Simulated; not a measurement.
Method: DFT PBE, scalar-relativistic, plane waves, PAW.

Structure of BPd2:

```
B Pd
1.0
     4.76739    0.00000    0.00000
     0.00000    5.14790    0.00000
     0.00000    0.00000    3.15603
B Pd
2 4
Direct
  0.00000 0.00000 0.00000
  0.50000 0.50000 0.50000
  0.25593 0.34298 0.00000
  0.74407 0.65702 0.00000
  0.75593 0.15702 0.50000
  0.24407 0.84298 0.50000
```

Cutoff 420 eV; k points 8×8×12 on the computed 6-atom cell (Γ-centred); Gaussian smearing, width 0.10 eV; no spin polarisation.

Levels along Γ–X–S–Y–Γ–Z–U–R–T–Z | X–U | Y–T | S–R, in eV from the Fermi level, sorted by energy at each point. Points in fractions of the primitive reciprocal vectors: Γ (0.000 0.000 0.000), X (0.500 0.000 0.000), S (0.500 0.500 0.000), Y (0.000 0.500 0.000), Z (0.000 0.000 0.500), U (0.500 0.000 0.500), R (0.500 0.500 0.500), T (0.000 0.500 0.500).
```
point k (1/Å, with 2π) band 36  band 37  band 38  band 39  band 40  band 41  band 42
    Γ             0.000    -1.77    -1.65    -1.56     0.00     0.87     1.53     2.63
    -             0.094    -1.83    -1.64    -1.56    -0.03     0.63     1.84     2.68
    -             0.188    -1.99    -1.64    -1.58    -0.12     0.26     2.31     2.60
    -             0.282    -2.03    -1.63    -1.59    -0.28    -0.12     2.50     2.53
    -             0.377    -2.01    -1.63    -1.61    -0.53    -0.49     2.39     2.49
    -             0.471    -1.92    -1.64    -1.63    -0.98    -0.74     2.30     2.38
    -             0.565    -1.66    -1.64    -1.64    -1.45    -1.03     2.25     2.29
    X             0.659    -1.89    -1.65    -1.65    -1.34    -1.34     2.24     2.24
    -             0.746    -1.96    -1.67    -1.67    -1.37    -1.37     2.36     2.36
    -             0.833    -2.12    -1.72    -1.72    -1.42    -1.42     2.67     2.67
    -             0.920    -2.18    -1.81    -1.81    -1.46    -1.46     3.09     3.09
    -             1.008    -2.16    -1.91    -1.91    -1.50    -1.50     3.52     3.52
    -             1.095    -2.12    -2.01    -2.01    -1.53    -1.53     3.88     3.88
    -             1.182    -2.10    -2.10    -2.10    -1.55    -1.55     4.12     4.12
    S             1.269    -2.13    -2.08    -2.08    -1.56    -1.56     4.21     4.21
    -             1.363    -2.14    -2.10    -2.10    -1.45    -1.45     4.13     4.13
    -             1.458    -2.24    -2.03    -2.03    -1.17    -1.17     3.91     3.91
    -             1.552    -2.33    -1.98    -1.98    -0.81    -0.81     3.57     3.57
    -             1.646    -2.41    -1.95    -1.95    -0.38    -0.38     3.15     3.15
    -             1.740    -2.48    -1.94    -1.94     0.09     0.09     2.67     2.67
    -             1.834    -2.52    -1.94    -1.94     0.54     0.54     2.21     2.21
    Y             1.928    -2.54    -1.94    -1.94     0.78     0.78     1.97     1.97
    -             2.015    -2.34    -1.97    -1.91     0.26     1.26     1.97     2.02
    -             2.103    -2.09    -1.96    -1.87    -0.24     1.57     2.09     2.15
    -             2.190    -1.90    -1.84    -1.77    -0.70     1.62     2.16     2.56
    -             2.277    -1.81    -1.81    -1.38    -1.09     1.59     2.17     3.00
    -             2.364    -1.74    -1.71    -1.45    -0.86     1.56     1.85     2.73
    -             2.451    -1.67    -1.67    -1.60    -0.34     1.26     1.54     2.70
    Γ             2.538    -1.77    -1.65    -1.56     0.00     0.87     1.53     2.63
    -             2.681    -1.81    -1.62    -1.46     0.06     1.05     1.58     2.45
    -             2.823    -1.88    -1.73    -1.28     0.19     1.50     1.68     2.00
    -             2.965    -1.94    -1.81    -1.09     0.32     1.29     1.79     2.29
    -             3.107    -1.92    -1.79    -0.87     0.44     0.71     1.90     3.14
    -             3.249    -1.88    -1.74    -0.81     0.44     0.64     2.03     3.15
    -             3.392    -1.84    -1.69    -1.12     0.74     1.02     2.20     2.21
    Z             3.534    -1.74    -1.53    -1.53     1.39     1.39     1.66     1.66
    -             3.628    -1.78    -1.51    -1.51     1.24     1.24     1.81     1.81
    -             3.722    -1.83    -1.47    -1.47     1.00     1.00     2.07     2.07
    -             3.816    -1.84    -1.46    -1.46     0.73     0.73     2.32     2.32
    -             3.910    -1.84    -1.48    -1.48     0.44     0.44     2.49     2.49
    -             4.005    -1.84    -1.56    -1.56     0.19     0.19     2.62     2.62
    -             4.099    -1.84    -1.72    -1.72     0.03     0.03     2.72     2.72
    U             4.193    -1.87    -1.84    -1.84    -0.03    -0.03     2.76     2.76
    -             4.280    -1.87    -1.81    -1.81    -0.04    -0.04     2.70     2.70
    -             4.367    -1.88    -1.78    -1.78    -0.09    -0.09     2.53     2.53
    -             4.454    -1.88    -1.75    -1.75    -0.17    -0.17     2.30     2.30
    -             4.542    -1.88    -1.72    -1.72    -0.32    -0.32     2.06     2.06
    -             4.629    -1.87    -1.66    -1.66    -0.55    -0.55     1.90     1.90
    -             4.716    -1.85    -1.48    -1.48    -0.84    -0.84     1.83     1.83
    R             4.803    -1.85    -1.21    -1.21    -1.15    -1.15     1.82     1.82
    -             4.897    -1.83    -1.44    -1.44    -0.93    -0.93     1.85     1.85
    -             4.991    -1.77    -1.58    -1.58    -0.72    -0.72     1.92     1.92
    -             5.086    -1.75    -1.42    -1.42    -0.57    -0.57     1.98     1.98
    -             5.180    -1.70    -1.19    -1.19    -0.48    -0.48     1.99     1.99
    -             5.274    -1.62    -0.98    -0.98    -0.45    -0.45     1.97     1.97
    -             5.368    -1.55    -0.81    -0.81    -0.46    -0.46     1.92     1.92
    T             5.462    -1.52    -0.74    -0.74    -0.48    -0.48     1.90     1.90
    -             5.549    -1.53    -0.91    -0.91    -0.27    -0.27     1.91     1.91
    -             5.636    -1.56    -1.12    -1.12     0.05     0.05     1.93     1.93
    -             5.724    -1.60    -1.29    -1.29     0.38     0.38     1.94     1.94
    -             5.811    -1.65    -1.41    -1.41     0.70     0.70     1.92     1.92
    -             5.898    -1.69    -1.49    -1.49     0.99     0.99     1.85     1.85
    -             5.985    -1.72    -1.52    -1.52     1.25     1.25     1.75     1.75
    Z             6.072    -1.74    -1.53    -1.53     1.39     1.39     1.66     1.66
    X             6.072    -1.89    -1.65    -1.65    -1.34    -1.34     2.24     2.24
    -             6.215    -2.12    -1.67    -1.67    -0.96    -0.96     2.29     2.29
    -             6.357    -2.21    -1.68    -1.68    -0.34    -0.34     2.40     2.40
    -             6.499    -2.11    -1.72    -1.72     0.33     0.33     2.51     2.51
    -             6.641    -1.99    -1.79    -1.79     0.92     0.92     2.36     2.36
    -             6.783    -1.92    -1.86    -1.86     0.91     0.91     2.22     2.22
    -             6.926    -1.92    -1.85    -1.85     0.31     0.31     2.58     2.58
    U             7.068    -1.87    -1.84    -1.84    -0.03    -0.03     2.76     2.76
    Y             7.068    -2.54    -1.94    -1.94     0.78     0.78     1.97     1.97
    -             7.210    -2.42    -1.94    -1.94     0.87     0.87     1.99     1.99
    -             7.352    -2.24    -1.86    -1.86     1.08     1.08     2.02     2.02
    -             7.494    -2.08    -1.68    -1.68     1.29     1.29     2.08     2.08
    -             7.637    -1.95    -1.48    -1.48     1.30     1.30     2.12     2.12
    -             7.779    -1.81    -1.29    -1.29     0.83     0.83     1.99     1.99
    -             7.921    -1.63    -1.07    -1.07     0.09     0.09     1.92     1.92
    T             8.063    -1.52    -0.74    -0.74    -0.48    -0.48     1.90     1.90
    S             8.063    -2.13    -2.08    -2.08    -1.56    -1.56     4.21     4.21
    -             8.206    -2.07    -2.01    -2.01    -1.57    -1.57     4.25     4.25
    -             8.348    -1.92    -1.88    -1.88    -1.60    -1.60     4.29     4.29
    -             8.490    -1.80    -1.74    -1.74    -1.58    -1.58     3.82     3.82
    -             8.632    -1.84    -1.52    -1.52    -1.43    -1.43     3.09     3.09
    -             8.774    -1.89    -1.32    -1.32    -1.27    -1.27     2.45     2.45
    -             8.916    -1.89    -1.21    -1.21    -1.18    -1.18     1.99     1.99
    R             9.059    -1.85    -1.21    -1.21    -1.15    -1.15     1.82     1.82
```

Cost: 1 run of about 2.4 core-minutes, on Intel Xeon Platinum 8488C (Sapphire Rapids) (shared hosts).